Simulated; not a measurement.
The system is ZrOs.

```
Os Zr
1.0
     3.26300    0.00000    0.00000
     0.00000    3.26300    0.00000
     0.00000    0.00000    3.26300
Os Zr
1 1
Direct
  0.00000 0.00000 0.00000
  0.50000 0.50000 0.50000
```

* Program: an electronic-structure code
* Task: single point
* Functional: PBE
* Potentials or basis: built-in PAW
* Cutoff: 420 eV (not typed: the program's choice for these potentials)
* k mesh: 8 × 8 × 8
* Occupations: fermi-dirac, width 0.05 eV
* Spin: no spin polarisation

On this cell: pressure 3.6 GPa; largest force zero by symmetry; band gap on the k mesh none (metal or under the smearing width).

The same run follows on a disturbed copy (atoms moved at random, drawn with an rms of 0.05 Å):

```
CELL_PARAMETERS angstrom
3.26300 0.00000 0.00000
0.00000 3.26300 0.00000
0.00000 0.00000 3.26300
ATOMIC_POSITIONS crystal
Os 0.00429 0.00288 0.99555
Zr 0.49590 0.51690 0.50488
```

Q: What changes?

A: The energy (extrapolated to zero smearing) moves by +7.5 meV/atom; pressure 3.8 GPa; largest force 0.494 eV/Å; band gap on the k mesh none (metal or under the smearing width).

Forces on the atoms (eV/Å):
```
Os  -0.220  0.368  0.245
Zr   0.220 -0.368 -0.245
```

Stress tensor (GPa, compression positive):
```
 3.85 -0.09 -0.06
-0.09  3.83  0.10
-0.06  0.10  3.85
```

Run times: of two timed runs behind this (PBE single point; inputs of 2 atoms), the shorter took 0.97 s of wall time and the longer 9.2 s, on 2 threads of Arm Neoverse V1. Launch command: `dft run input.yaml --threads 2 --pin off --max-ram 5120MiB --backend cpu --events-out ev --progress --plain --runs-dir out`. The hosts were shared, and the program was a development build.
